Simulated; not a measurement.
# Calculated ¹⁷O NMR of the central transition for AsH6NO4

Cell: a Materials Project structure (computed, not necessarily an observed phase).

Space group I-42d (No. 122); a = 8.0428, c = 7.0335 Å.

| site | Wyckoff | site symmetry | x | y | z |
| --- | --- | --- | --- | --- | --- |
| H1 | 16e | 1 | 0.4058 | 0.9593 | 0.3382 |
| H9 | 8d | .2. | 0.3595 | 0.7500 | 0.6250 |
| As | 4a | -4.. | 0.0000 | 0.5000 | 0.2500 |
| N | 4b | -4.. | 0.5000 | 0.0000 | 0.2500 |
| O | 16e | 1 | 0.3547 | 0.9004 | 0.6084 |

One atom of each set is listed; the run and its k-mesh use a cell of 24 atoms with edges of 6.69, 6.69, 6.69 Å.

The numbers come from a DFT calculation (r2SCAN, plane waves and PAW, scalar-relativistic, 500 eV cutoff, Γ-centred 5×5×5 k-points, Fermi–Dirac smearing 0.02 eV).

¹⁷O has I = 5/2 and Q = -25.58 mb (Pyykkö 2018); at 18.8 T its Larmor frequency is ν₀ = 108.6 MHz. Only the quadrupole interaction is simulated: positions count from each site's isotropic chemical shift, and J coupling is left out, as are shift anisotropy and dipolar coupling, which fast spinning averages.

**Question.** What does the ¹⁷O spectrum (fast magic-angle spinning) show for each site?

**Answer.** 

```
site                                                    first shell  C_Q (MHz)     η  P_Q (MHz)  δ_QIS (ppm)  breadth (kHz)
   O  1 H at 1.22 Å, 1 As at 1.73 Å, angle 113°; also 1 H at 2.00 Å      -8.44  0.50       8.79        -39.3           9.90
```

δ_QIS = −(ν_Q²/30ν₀²)[I(I+1) − 3/4](1 + η²/3) × 10⁶ ppm with ν_Q = 3|C_Q|/[2I(2I−1)]; it falls as 1/B₀² in ppm, and the breadth as 1/B₀ in kHz.

At O V_zz points along the longer of its two bonds, to As (within 9°).

At this cell the r2SCAN pressure is -5 GPa, so with r2SCAN the cell would shrink if it were relaxed. The entry's cell may itself be off. The largest force is 1.0 eV/Å, so the atoms aren't at the calculated equilibrium and relaxing them would move these values.

Hardware: 1 thread of Intel Xeon Platinum 8375C CPU @ 2.90GHz (Ice Lake) (x86_64; 16 cores open to the job, memory cap 2.5 GiB, no GPU), a shared host with a load of 0.8 a core. Wall time 87 s, CPU time 87 s, peak memory 1.1 GiB.
